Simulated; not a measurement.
**Calculated ¹⁷O NMR of the central transition for AlHO2**

Cell: a computed structure from the Materials Project (it need not be an observed phase).

```cif
data_AlHO2
_symmetry_space_group_name_H-M 'Pnma'
_symmetry_Int_Tables_number 62
_cell_length_a 8.4003
_cell_length_b 2.8444
_cell_length_c 4.8698
_cell_angle_alpha 90.000
_cell_angle_beta 90.000
_cell_angle_gamma 90.000
loop_
_atom_site_label
_atom_site_type_symbol
_atom_site_symmetry_multiplicity
_atom_site_Wyckoff_symbol
_atom_site_fract_x
_atom_site_fract_y
_atom_site_fract_z
Al Al 4 c 0.6473 0.2500 0.3885
H H 4 c 0.9240 0.7500 0.3663
O9 O 4 c 0.0011 0.7500 0.2095
O13 O 4 c 0.2603 0.7500 0.9572
```

One atom of each set is listed.

Computed with an electronic-structure code: DFT, PBE, plane waves and PAW, scalar-relativistic, 420 eV cutoff, Γ-centred 3×7×4 k-points, Fermi–Dirac smearing 0.02 eV.

¹⁷O has I = 5/2 and Q = -25.58 mb (Pyykkö 2018); at 9.4 T its Larmor frequency is ν₀ = 54.3 MHz. Only the quadrupole interaction is simulated: positions count from each site's isotropic chemical shift, and J coupling is left out, as are shift anisotropy and dipolar coupling, which fast spinning averages.

Task: Give C_Q, η, the quadrupolar product P_Q = |C_Q|(1 + η²/3)^½, the second-order isotropic shift and the breadth of the pattern (fast magic-angle spinning) for each O site.

Result: 

```
site                                   first shell  C_Q (MHz)     η  P_Q (MHz)  δ_QIS (ppm)  breadth (kHz)
  O9            1 H at 1.00 Å, 3 Al at 1.94–2.00 Å      -5.17  0.04       5.17        -54.4           6.41
 O13  3 Al at 1.85–1.87 Å; also 3 H at 1.62–2.63 Å       1.96  0.55       2.06        -8.62           1.09
```

δ_QIS = −(ν_Q²/30ν₀²)[I(I+1) − 3/4](1 + η²/3) × 10⁶ ppm with ν_Q = 3|C_Q|/[2I(2I−1)]; it falls as 1/B₀² in ppm, and the breadth as 1/B₀ in kHz.

At O9 V_zz points along its shortest bond, to H (within 2°). At O13 V_zz stands upright on the plane through its three neighbours (within 1°).

At this cell the PBE pressure is 8 GPa, so with PBE the cell would grow if it were relaxed. The entry's cell may itself be off. The largest force is 0.3 eV/Å, so the atoms aren't at the calculated equilibrium and relaxing them would move these values.

Run time: the run behind this (16 atoms in its input) needed 11 s of wall time on one thread of Arm Neoverse V1. Launch command: `dft run input.yaml --threads 1 --pin off --max-ram 2560MiB --backend cpu --events-out ev --progress --plain --runs-dir out`. The host was shared with other jobs. The program was a development build.
